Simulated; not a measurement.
HfPd:

```
Hf Pd
1.0
     3.30558    0.00000    0.00000
     0.00000    3.30558    0.00000
     0.00000    0.00000    3.30558
Hf Pd
1 1
Direct
  0.00000 0.00000 0.00000
  0.50000 0.50000 0.50000
```

The cell comes from a database or a generator and needn't be the stable form of this composition.

Base run:

| Item | Value |
| --- | --- |
| Program | unnamed code |
| Functional | PBE |
| Potentials or basis | all-electron LAPW, scalar-relativistic |
| Cutoff | 255 eV (chosen from the basis error) |
| Basis error allowed | 0.001 eV/atom |
| k mesh | 8 × 8 × 8 |
| Occupations | fermi-dirac, width 0.05 eV |
| Spin | no spin polarisation |

Its results: pressure 3.9 GPa.

Problem. The run is repeated on the same cell with these changes: functional from PBE to PBEsol. What comes out?

Solution. Pressure -2.6 GPa.

PBEsol binds more tightly than PBE, so the same cell stands under less pressure.

Wall time of the runs with 2 atoms in the input: PBEsol band structure, 22 s; PBE band structure, 24 s. They ran on one thread of Arm Neoverse V2. The times give a sense of scale, and aren't a controlled comparison. The hosts were shared, so the times are rough. The program was a development build.
